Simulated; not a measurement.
TiAu:

```
Au Ti
1.0
     4.61507    0.00000    0.00000
     0.00000    2.95519    0.00000
     0.00000    0.00000    4.94751
Au Ti
2 2
Direct
  0.75000 0.50000 0.67589
  0.25000 0.50000 0.32411
  0.75000 0.00000 0.17981
  0.25000 0.00000 0.82019
```

The cell is a database's computed one.

Base run:

| Item | Value |
| --- | --- |
| Program | unnamed code |
| Functional | r2SCAN |
| Potentials or basis | built-in PAW |
| Cutoff | 500 eV (not typed: the program's choice for these potentials) |
| k mesh | 6 × 9 × 6 |
| Occupations | fermi-dirac, width 0.05 eV |
| Spin | no spin polarisation |

Its results: band gap on the k mesh none (metal or under the smearing width); pressure -2.5 GPa; largest force 0.361 eV/Å.

**Question.** After a change of settings the same cell gave: band gap on the k mesh none (metal or under the smearing width); pressure 7.7 GPa; largest force 0.340 eV/Å. Which change was it?
A. k mesh from 6 × 9 × 6 to 5 × 7 × 5; spin from no spin polarisation to spin-orbit coupling, no magnetisation; potential files from those of the base run to others of the same set
B. functional from r2SCAN to revPBE; cutoff from 500 eV (not typed: the program's choice for these potentials) to 420 eV (not typed: the program's choice for these potentials)
C. functional from r2SCAN to BLYP; cutoff from 500 eV (not typed: the program's choice for these potentials) to 420 eV (not typed: the program's choice for these potentials)

**Answer.** C.

Caveats: spin-orbit coupling is left out, which moves the levels of the heavy elements; the PAW data sets come from PBE, with cores solved anew for the run's functional, which leaves a small shift of forces and pressure.

Runs at the PBE level aren't shown here.

Wall time of the runs with 4 atoms in the input: BLYP band structure, 3.7 s; revPBE band structure, 4.5 s; r2SCAN band structure, 6.8 s; r2SCAN band structure with spin-orbit coupling, 61 s. They ran on 2 threads of AMD EPYC 9R45 (Zen 5). Launch command: `dft run input.yaml --threads 2 --pin off --max-ram 5632MiB --backend cpu --events-out ev --progress --plain --runs-dir out`. This isn't a like-for-like benchmark. The hosts were shared, and the program was a development build.
